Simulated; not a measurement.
**Co3Sn2S2: the effect of fixed moment**

Crystal: Co3Sn2S2.

```
CELL_PARAMETERS angstrom
2.67869 1.54655 4.37580
-2.67869 1.54655 4.37580
0.00000 -3.09309 4.37580
ATOMIC_POSITIONS crystal
Sn 0.00000 0.00000 0.00000
Sn 0.50000 0.50000 0.50000
Co 0.00000 0.50000 0.00000
Co 0.50000 0.00000 0.00000
Co 0.00000 0.00000 0.50000
S 0.71700 0.71700 0.71700
S 0.28300 0.28300 0.28300
```

Alike in all runs:

```yaml
Program: an electronic-structure code
Task: single point
Functional: PBEsol
Potentials_or_basis: built-in PAW
Cutoff: "420 eV (not typed: the program's choice for these potentials)"
k_mesh: 5 × 5 × 5
Occupations: fermi-dirac, width 0.05 eV
```

```csv
fixed moment,spin,starting moments,energy over the lowest run (meV/atom),pressure (GPa),largest force (eV/Å)
0,"collinear spin, program default start",-,0.0,-5.6,0.74
1.5,"collinear spin, ferromagnetic start","[0.0, 0.0, 0.5, 0.5, 0.5, 0.0, 0.0] μB",8.8,-4.8,0.66
3,"collinear spin, ferromagnetic start","[0.0, 0.0, 1.0, 1.0, 1.0, 0.0, 0.0] μB",?,?,?
4.5,"collinear spin, ferromagnetic start","[0.0, 0.0, 1.5, 1.5, 1.5, 0.0, 0.0] μB",148.6,1.3,0.23
6,"collinear spin, ferromagnetic start","[0.0, 0.0, 2.0, 2.0, 2.0, 0.0, 0.0] μB",304.6,5.2,0.93
7.5,"collinear spin, ferromagnetic start","[0.0, 0.0, 2.5, 2.5, 2.5, 0.0, 0.0] μB",524.1,9.6,1.50
9,"collinear spin, ferromagnetic start","[0.0, 0.0, 3.0, 3.0, 3.0, 0.0, 0.0] μB",801.9,14.6,2.04
12,"collinear spin, ferromagnetic start","[0.0, 0.0, 4.0, 4.0, 4.0, 0.0, 0.0] μB",1600.0,25.2,2.58
```

Question: What does the run with fixed moment 3 give?

Answer: Energy over the lowest run 58.6 meV/atom; pressure -2.1 GPa; largest force 0.27 eV/Å.

Worked out: A parabola through the other rows of the energy over the lowest run, of slope 47.9 meV/atom per unit of fixed moment there, gives 33.8 meV/atom, against the run's 58.6. A parabola through the other rows of the pressure, of slope 1.89 GPa per unit of fixed moment there, gives -1.6 GPa, against the run's -2.1. The largest force follows no smooth curve through the other rows.

Caveats: the total moment is fixed, so each spin has its own Fermi level; the PAW data sets come from PBE, with cores solved anew for the run's functional, which leaves a small shift of forces and pressure; the thresholds are loose for stress; forces of over 1 eV/Å show positions far from the minimum, so gaps and moduli don't describe the material at rest (some runs).

Timing: 8 timed runs behind this (PBEsol single point; inputs of 7 atoms) took 3.2 to 7.6 s of wall time each (median 6 s), on 4 threads of Arm Neoverse V1. Launch command: `dft run input.yaml --threads 4 --pin off --max-ram 11264MiB --backend cpu --events-out ev --progress --plain --runs-dir out`. The hosts were shared with other jobs. The program was a development build.
